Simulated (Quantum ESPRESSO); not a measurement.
Wanted: the native input for a Quantum ESPRESSO 7.5 run.

```yaml
Task: work function
Functional: PBE
Potentials_or_basis: unnamed-code NC SR PBE
Cutoff: 1116 eV
Density_cutoff: 4463 eV
k_mesh: 11 × 11 × 1
Occupations: fermi-dirac, width 0.05 eV
Spin: no spin polarisation
Boundary_across_the_vacuum: none
Mixing_mode: local-TF
Mixing_beta: 0.3
Most_SCF_iterations: 150
SCF_threshold: 5e-09 Ry
```

Ag2Pd3, a slab with vacuum:

```
Pd Ag
1.0
     2.81408    0.00000    0.00000
    -1.40704    2.43707    0.00000
     0.00000    0.00000   24.35798
Pd Ag
3 2
Direct
  0.66667 0.33333 0.30791
  0.66667 0.33333 0.50000
  0.66667 0.33333 0.69209
  0.00000 0.00000 0.40395
  0.00000 0.00000 0.59605
```

The input as run:

pw.in

```
&CONTROL
  calculation = 'scf'
  prefix = 'pwscf'
  outdir = './tmp'
  pseudo_dir = './pseudo'
  tprnfor = .true.
  disk_io = 'low'
/
&SYSTEM
  ibrav = 0
  celldm(1) = 8
  nat = 5
  ntyp = 2
  ecutwfc = 82
  nbnd = 60
  occupations = 'smearing'
  smearing = 'fd'
  degauss = 0.00367493
/
&ELECTRONS
  conv_thr = 5d-09
  electron_maxstep = 150
  mixing_beta = 0.3
  mixing_mode = 'local-TF'
/
ATOMIC_SPECIES
Pd   106.4200 Pd.upf
Ag   107.8682 Ag.upf
CELL_PARAMETERS alat
  0.6647302601894   0.0000000000000   0.0000000000000
 -0.3323651300784   0.5756732919925   0.0000000000000
  0.0000000000000   0.0000000000000   5.7537392763085
ATOMIC_POSITIONS crystal
Pd     0.6666666700    0.3333333400    0.3079072855
Ag     0.0000000000    0.0000000000    0.4039536427
Pd     0.6666666700    0.3333333400    0.5000000000
Ag     0.0000000000    0.0000000000    0.5960463573
Pd     0.6666666700    0.3333333400    0.6920927145
K_POINTS automatic
11 11 1 0 0 0
```

pp_density.in

```
&INPUTPP
  prefix = 'pwscf'
  outdir = './tmp'
  filplot = 'density.dat'
  plot_num = 0
/
&PLOT
  nfile = 1
  filepp(1) = 'density.dat'
  iflag = 3
  output_format = 6
  fileout = 'density.cube'
/
```

pp_potential.in

```
&INPUTPP
  prefix = 'pwscf'
  outdir = './tmp'
  filplot = 'potential.dat'
  plot_num = 11
/
&PLOT
  nfile = 1
  filepp(1) = 'potential.dat'
  iflag = 3
  output_format = 6
  fileout = 'potential.cube'
/
```

pp_elf.in

```
&INPUTPP
  prefix = 'pwscf'
  outdir = './tmp'
  filplot = 'elf.dat'
  plot_num = 8
/
&PLOT
  nfile = 1
  filepp(1) = 'elf.dat'
  iflag = 3
  output_format = 6
  fileout = 'elf.cube'
/
```

Potentials or basis: unnamed-code NC SR PBE.

The run is started by

```sh
$ OMP_NUM_THREADS=1 pw.x -in pw.in > pw.out
$ OMP_NUM_THREADS=1 pp.x -in pp_density.in > pp_density.out
$ OMP_NUM_THREADS=1 pp.x -in pp_potential.in > pp_potential.out
$ OMP_NUM_THREADS=1 pp.x -in pp_elf.in > pp_elf.out
```

Results of the run:

```json
{
 "Largest force": "0.106 eV/Å",
 "Band gap on the k mesh": "none (metal or under the smearing width)",
 "Work function of the upper face": "5.36 eV",
 "Work function of the lower face": "5.36 eV"
}
```

Run time: 4.3 min on 1 thread of Arm Neoverse V2, on a shared host, peak memory 0.4 GiB.
